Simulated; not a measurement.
## Ta₃Ru: moving Ru off its site

Ta₃Ru, Fm-3m, a = 6.464 Å. The structure is a Materials Project entry; whether it is the stable form wasn't checked. The program: PBE, PAW, 420 eV, Γ-centred 14×14×14 mesh on 4 atoms, Gaussian smearing 0.15 eV; no spin polarisation.

```yaml
crystal:
  lattice:
    - [0.00000, 3.23204, 3.23204]
    - [3.23204, 0.00000, 3.23204]
    - [3.23204, 3.23204, 0.00000]
  atoms:
    - { symbol: Ta, position: [0.25000, 0.25000, 0.25000] }
    - { symbol: Ta, position: [0.75000, 0.75000, 0.75000] }
    - { symbol: Ta, position: [0.50000, 0.50000, 0.50000] }
    - { symbol: Ru, position: [0.00000, 0.00000, 0.00000] }
```

Atom 4 (Ru) moves by x along the unit vector (0.000, 0.000, 1.000), with its periodic images; all else is held. y is the free energy of the cell over the start, F the force along the path summed over the moved atoms. Symmetry makes y even in x.

| x (Å) | y (meV) | F (eV/Å) |
| --- | --- | --- |
| -0.450 | ? | ? |
| -0.150 | 114.4 | 1.53 |
| 0.000 | 0.0 | 0.00 |
| 0.075 | 28.4 | -0.76 |
| 0.225 | 258.9 | -2.32 |
| 0.300 | 464.3 | -3.17 |
| 0.375 | 737.1 | -4.12 |

Problem. Fit y = c2 x² + c4 x⁴ to the energies of the other rows, give the force constant, and predict energy and force of the missing row.

Solution. Least squares on the rows shown. y = 5032.6 x² + 1477.0 x⁴. The force constant is 2 c2 = 10.1 eV/Å² (for all images moving together, not for a lone atom). The force −dy/dx at the missing row is 5.07 eV/Å (computed 5.00). At x = -0.450 the fit asked for gives 1079.7 meV. The run gave 1080.9 meV, so the fit is 1.2 meV too low, a small miss on the scale of the series. The form still works here, 20 % of the fitted range beyond its end.

Spin–orbit coupling is left out, which can shift energies with elements as heavy as these.

Cost: 7 runs of about 1.8 core-minutes in all, on Intel Xeon 6975P-C (Granite Rapids) (shared hosts).